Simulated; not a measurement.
**⁴⁵Sc NMR of the central transition in Na3ScF6**

Cell: a Materials Project structure (computed, not necessarily an observed phase), taken as it stands.

Space group P2_1/c (No. 14); a = 5.5181, b = 5.7812, c = 9.6395 Å, β = 123.76°.

```
site  Wyckoff  site symmetry       x       y       z
 Na1       4e              1  0.2786  0.4397  0.2591
 Na5       2d             -1  0.5000  0.5000  0.0000
  Sc       2a             -1  0.0000  0.5000  0.5000
  F9       4e              1  0.2522  0.7881  0.5802
 F13       4e              1  0.6444  0.6795  0.4445
 F17       4e              1  0.8960  0.9310  0.7666
```

One atom of each set is listed.

Method: Kohn–Sham DFT, r2SCAN, plane waves and PAW, scalar-relativistic, 500 eV cutoff, Γ-centred 5×4×3 k-points, Fermi–Dirac smearing 0.02 eV.

⁴⁵Sc has I = 7/2 and Q = -220.0 mb (Pyykkö 2018); at 21.1 T its Larmor frequency is ν₀ = 218.6 MHz. Only the quadrupole interaction is simulated: positions count from each site's isotropic chemical shift, and J coupling is left out, as are shift anisotropy and dipolar coupling, which fast spinning averages.

Problem. Simulate the second-order pattern (fast magic-angle spinning, Gaussian broadening 0.04 kHz) of site Sc (6 F at 2.01–2.03 Å).

Solution. The calculation gives C_Q = -5.02 MHz and η = 0.83, so ν_Q = 0.359 MHz and the centre of gravity lies at -1.66 ppm (-0.362 kHz).

```json
{"offset (kHz)": "-0.8652", "height": "0"}
{"offset (kHz)": "-0.8358", "height": "2"}
{"offset (kHz)": "-0.8064", "height": "7"}
{"offset (kHz)": "-0.7769", "height": "11"}
{"offset (kHz)": "-0.7475", "height": "17"}
{"offset (kHz)": "-0.7181", "height": "20"}
{"offset (kHz)": "-0.6886", "height": "21"}
{"offset (kHz)": "-0.6592", "height": "22"}
{"offset (kHz)": "-0.6297", "height": "24"}
{"offset (kHz)": "-0.6003", "height": "25"}
{"offset (kHz)": "-0.5709", "height": "27"}
{"offset (kHz)": "-0.5414", "height": "29"}
{"offset (kHz)": "-0.5120", "height": "32"}
{"offset (kHz)": "-0.4825", "height": "39"}
{"offset (kHz)": "-0.4531", "height": "68"}
{"offset (kHz)": "-0.4237", "height": "100"}
{"offset (kHz)": "-0.3942", "height": "97"}
{"offset (kHz)": "-0.3648", "height": "95"}
{"offset (kHz)": "-0.3353", "height": "84"}
{"offset (kHz)": "-0.3059", "height": "66"}
{"offset (kHz)": "-0.2765", "height": "56"}
{"offset (kHz)": "-0.2470", "height": "50"}
{"offset (kHz)": "-0.2176", "height": "45"}
{"offset (kHz)": "-0.1882", "height": "42"}
{"offset (kHz)": "-0.1587", "height": "39"}
{"offset (kHz)": "-0.1293", "height": "36"}
{"offset (kHz)": "-0.0998", "height": "34"}
{"offset (kHz)": "-0.0704", "height": "33"}
{"offset (kHz)": "-0.0410", "height": "30"}
{"offset (kHz)": "-0.0115", "height": "20"}
{"offset (kHz)": "0.0179", "height": "4"}
{"offset (kHz)": "0.0474", "height": "0"}
```

Run time: the run behind this (20 atoms in its input) took 2.3 min on one thread of Arm Neoverse V1. The command was `dft run input.yaml --threads 1 --pin off --max-ram 2560MiB --backend cpu --events-out ev --progress --plain --runs-dir out`. The host was shared, so the time is rough. The program was a development build.
